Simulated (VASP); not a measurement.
Runs of VASP 6.6.1 on SrMn2P2. Symmetry: P-3m1, No. 164, trigonal system. Conventional cell: a = 3.852 Å, b = 3.852 Å, c = 7.126 Å, α = 90.00°, β = 90.00°, γ = 120.00°. Around Sr (site symmetry -3m) lie 6 P at 3.06 Å. Mn (site symmetry 3m) has 4 P at 2.27 to 2.32 Å as nearest neighbours. P (site symmetry 3m) has 4 Mn at 2.27 to 2.32 Å as nearest neighbours. The cell is a database's computed one.

```csv
level,U,gap on the mesh (eV),pressure (GPa),moment (μB),largest force (eV/Å)
PBE+U,Mn d U = 4 eV,none,22.0,8.73,3.09
PBE+U,Mn d U = 2 eV,none,7.2,(a),(d)
PBE+U,Mn d U = 6 eV,none,(c),9.30,3.75
PBE+U,Mn d U = 8 eV,none,30.9,9.62,4.30
PBE,-,none,-0.2,4.17,0.03
PBE+U,Mn d U = 5 eV,none,24.7,(b),3.44
```

Alike in all rows: task single point; potentials or basis VASP PAW PBE potentials, release 64 (Sr_sv, Mn_pv, P); spin collinear, ferromagnetic start; cell as given; k mesh 6 × 6 × 3; cutoff (eV) 520; smearing fermi-dirac 0.05 eV.

**Question.** Fill in the values left out.

**Answer.** (a) 5.95; (b) 9.01; (c) 27.2; (d) 1.01.

Caveats: only a ferromagnetic start was run, and an antiferromagnetic order may lie lower in energy; the U is typed as a test and isn't derived for this compound (some runs); forces of over 1 eV/Å show positions far from the minimum, so gaps and moduli don't describe the material at rest (some runs); the pressure on the cell as given is tens of GPa (some runs).

A k mesh can miss the band edges, and the runs leave out spin-orbit coupling on Sr.

A gap of «none» marks a metal or a gap under the smearing width.

Wall times with 5 atoms in the input: PBE single point, 93 s; PBE+U single point (4 runs), 89 s to 1.7 min each. They ran on one MPI rank of AMD EPYC 9R45 (Zen 5). Launch command: `mpirun -np 1 vasp_std > vasp.out`. Each time covers all that its run computed. The hosts were shared with other jobs, which can slow a run.
